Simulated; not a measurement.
Debugging a calculation of Ni₃Ge

Someone meant to compute Ni₃Ge with PBEsol, plane waves and PAW and wrote this input.

```yaml
crystal:
  lattice:
    - [3.5303341067, 0.0, 0.0]
    - [0.0, 3.5303341067, 0.0]
    - [0.0, 0.0, 3.5303341067]
  atoms:
    - { symbol: Ni, position: [0.5, 0.0, 0.5] }
    - { symbol: Ni, position: [0.0, 0.5, 0.5] }
    - { symbol: Ni, position: [0.5, 0.5, 0.0] }
    - { symbol: Ge, position: [0.0, 0.0, 0.0] }
basis:
  ecutwfc: 420
kpoints:
  mp_grid: { grid: [12, 12, 12] }
hamiltonian:
  xc: pbesol
scf:
  occupations: { method: gaussian, width: 0.1 }
  max_iter: 2
  convergence: { accept_max_iter: true }
  initial_density: { chi_scale: 0, normalization: atom }
output:
  forces: true
  stress: true
  eigenvalues: true
```

Command:

```bash
dft run input.yaml --threads 1 --pin off --max-ram 2560MiB --backend cpu --events-out ev --progress --plain --runs-dir out
```

Output, shortened (HF is the Harris–Foulkes energy, dr2 the density residual in eV):

```text
Warning: output.stress: scf.convergence.accept_max_iter lets an SCF close with its threshold on dr2 unmet. What such a close leaves in the stress no threshold then bounds, and a free energy that looks settled does not show it. To mend it, remove scf.convergence.accept_max_iter
Pseudopotential: Ni, paw, valence charge 18, recommended cutoff 420 eV (normal)
Pseudopotential: Ge, paw, valence charge 14, recommended cutoff 420 eV (normal)
Crystal: 4 atoms, lattice volume = 43.999 Å³
Basis set: ecut = 420 eV, 847 PW (Γ), exchange–correlation on 48×48×48 points (8 copies of the dense FFT grid, shifted against one another)
Bands: 41, of which v1, the nominal top of the filled ones, is band 34 counted from 1 (33 counted from 0)
Symmetry: 48 space group operations
Space group: Pm-3m (ITA 221), of the structure as read, at distance tolerance 3.5e-5 Å
k-points: 84 of 1728
PAW frozen core: Ni, regenerated for the run's functional, and the local potential with it (the file was generated under x = pbe(κ = 0.804, μ = 0.2195), c = pbe(β = 0.0667))
PAW frozen core: Ge, regenerated for the run's functional, and the local potential with it (the file was generated under x = pbe(κ = 0.804, μ = 0.2195), c = pbe(β = 0.0667))
Initial density: superposition of atomic densities
SCF iter   1: HF=-21670.512916 eV  Δρ=9.03e-2  dr2=3.70e0
SCF iter   2: F=-21669.085911 eV  HF=-21670.126624 eV  Δρ=4.61e-2  dr2=1.30e0
stopped at the declared iteration budget: scf.max_iter = 2 spent with dr2 = 1.3e0 eV against the standard gate 1.0e-7 eV (scf.convergence.accept_max_iter; the run is reported unconverged — every observable carries the unconverged density's error)
SCF 1 stopped at its iteration budget after 2 iterations (unconverged): F = -21669.085911 eV  dr2 = 1.30e0
SCF stopped at the declared iteration budget after 2 iterations (unconverged)
Free energy (F): -21669.085911 eV
E sigma→0 (E₀):  -21669.081942 eV
Entropy (-TS):   -0.007937 eV (-1.984 meV/atom)
Fermi energy:    18.229813 eV
--- Forces (eV/Å), atoms counted from 1 ---
  atom   1  Ni     0.00000000     0.00000000    -0.00000000
  atom   2  Ni     0.00000000     0.00000000     0.00000000
  atom   3  Ni     0.00000000     0.00000000     0.00000000
  atom   4  Ge    -0.00000000     0.00000000     0.00000000
--- Stress (GPa, compression-positive) ---
        3.620348       0.000000       0.000000
        0.000000       3.620348       0.000000
       -0.000000       0.000000       3.620348
  P = ⅓ Tr σ = 3.6203 GPa (36.203 kbar)
```

Question: Why did this happen?

Answer: The fault is an unconverged density accepted at the iteration limit. The numbers come from a density that isn't self-consistent. The cure is a higher limit and no acceptance.

The change to the input (which also takes the starting density of the reference run):

```diff
 scf:
-  max_iter: 2
-  convergence: { accept_max_iter: true }
-  initial_density: { chi_scale: 0, normalization: atom }
```

The mended run converges, with a pressure of -0.99 GPa, no gap.

The mended run took 21 s on 1 thread of Intel(R) Xeon(R) Processor @ 2.50GHz (Skylake/Cascade Lake), on a shared host, peak memory 0.43 GiB.